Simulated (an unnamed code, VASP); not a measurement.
## CuO in VASP and in the unnamed code

```
Cu O
1.0
     2.03079   -2.19662    0.00000
     2.03079    2.19662    0.00000
     0.00000    0.00000    5.15593
Cu O
2 2
Direct
  0.50000 0.00000 0.00000
  0.00000 0.50000 0.50000
  0.50000 0.50000 0.25000
  0.50000 0.50000 0.75000
```

Measurements of this composition are mostly on another form, of space group No. 15.

Alike in both runs: functional PBEsol; k mesh 8 × 8 × 5; occupations fermi-dirac, width 0.05 eV; no spin polarisation.

|  | VASP | unnamed code |
| --- | --- | --- |
| version | VASP 6.6.1 | unnamed code |
| potentials or method | VASP PAW PBE potentials, release 64 (Cu, O) | unnamed-code PAW |
| plane-wave cutoff (eV) | 520 | 420 |
| valence electrons in the cell | 34 | 50 |
| task | single point | band structure |

```csv
,VASP,unnamed code,unnamed code less VASP
gap on the k mesh at the Fermi level (eV),none,none,-
pressure (GPa),-10.0,-10.6,-0.59
largest component of the traceless stress (GPa),1.40,1.59,+0.192
```

A gap of «none» marks a metal or a gap that the smearing closes. The functional is the same, so the differences come from potentials, cutoffs and numerics. The two sets of potentials don't hold the same shells in valence.

Caveats: the run has no spin polarisation; semilocal functionals often make such compounds metallic where correlation or magnetic order opens a gap, which also shifts bond lengths; the PAW data sets were made with another functional, which shifts forces and pressure a little (VASP); the pressure holds a Pulay correction of +0.7 GPa for the finite cutoff (unnamed code); the PAW data sets come from PBE, with cores solved anew for the run's functional, which leaves a small shift of forces and pressure (unnamed code).

Time and hardware:

|  | VASP | unnamed code |
| --- | --- | --- |
| wall time | not given | 23 s |
| run on | 1 core | 2 threads |
| processor | AMD EPYC 9R45 (Zen 5) | Intel Xeon at 2.5 GHz (Skylake/Cascade Lake) |
| launch command | `mpirun -np 1 vasp_std > vasp.out` | `dft run input.yaml --threads 2 --pin off --max-ram 5632MiB --backend cpu --events-out ev --progress --plain --runs-dir out` |

Each time is that of a single run on a host shared with other jobs, which can slow it. A time includes anything else that the run computed. The unnamed code was a development build. These times show the scale of the cost.
